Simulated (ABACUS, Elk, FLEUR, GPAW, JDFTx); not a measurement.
Cu: energy against volume and a worked fit

```cif
data_structure
_symmetry_space_group_name_H-M 'Fm-3m'
_symmetry_Int_Tables_number 225
_cell_length_a 3.6150
_cell_length_b 3.6150
_cell_length_c 3.6150
_cell_angle_alpha 90.000
_cell_angle_beta 90.000
_cell_angle_gamma 90.000
_cell_volume 47.24
loop_
_atom_site_label
_atom_site_type_symbol
_atom_site_symmetry_multiplicity
_atom_site_Wyckoff_symbol
_atom_site_fract_x
_atom_site_fract_y
_atom_site_fract_z
_atom_site_occupancy
Cu1 Cu 4 a 0.00000 0.00000 0.00000 1
```

The cell was scaled at fixed shape and fractions and run with JDFTx, PseudoDojo-SR-PBEsol-0.4.1-standard with smoothed tails, cutoff 1252 eV; PBEsol, k mesh 13 × 13 × 13 on the cell of 1 atom, fermi-dirac occupations of 0.05 eV, no spin polarisation, no spin-orbit coupling. Energies are those that the program minimises, any entropy of the smearing included. For a metal such a mesh isn't converged to the digits shown.

```tsv
V (Å³/atom)	energy over the lowest row (meV/atom)
11.1018	1.66
11.3380	0.00
11.5742	3.51
11.8104	11.62
12.0466	?
12.2828	39.32
12.5190	58.08
```

Fit the third-order Birch-Murnaghan form, give V0, B0 and B′, and predict the energy left open.

With y = (V0/V)^(2/3), E = E0 + (9 V0 B0/16) [(y - 1)³ B′ + (y - 1)² (6 - 4y)]. Least squares through the rows shown give V0 = 11.2910 Å³/atom, E0 = -0.10 meV, B0 = 171.9 GPa (1 eV/Å³ = 160.218 GPa) and B′ = 5.06, with a largest miss of 0.02 meV. At V = 12.0466 the form with these constants gives 23.70 meV; the run gave 23.71 meV an atom. Other set-ups at this level, from all their volumes (Å³/atom, GPa): ABACUS, PseudoDojo NC SR 0.4.1 PBEsol standard, plane waves: V0 11.295, B0 171.7; Elk, all-electron APW+lo, large basis: V0 11.302, B0 168.7; FLEUR, all-electron, FLAPW: V0 11.303, B0 168.9; GPAW, PAW data sets generated for this functional: V0 11.463, B0 164.1. Measured volume: 11.81 Å³/atom at 298 K (a printed reference work), so the fit lies -4.4 % from it. The runs are for a static lattice.

Wall times, where recorded: PBEsol equation of state in GPAW, 76 s on one thread of Intel Xeon Platinum 8375C (Ice Lake). The hosts were shared, so the times are rough.
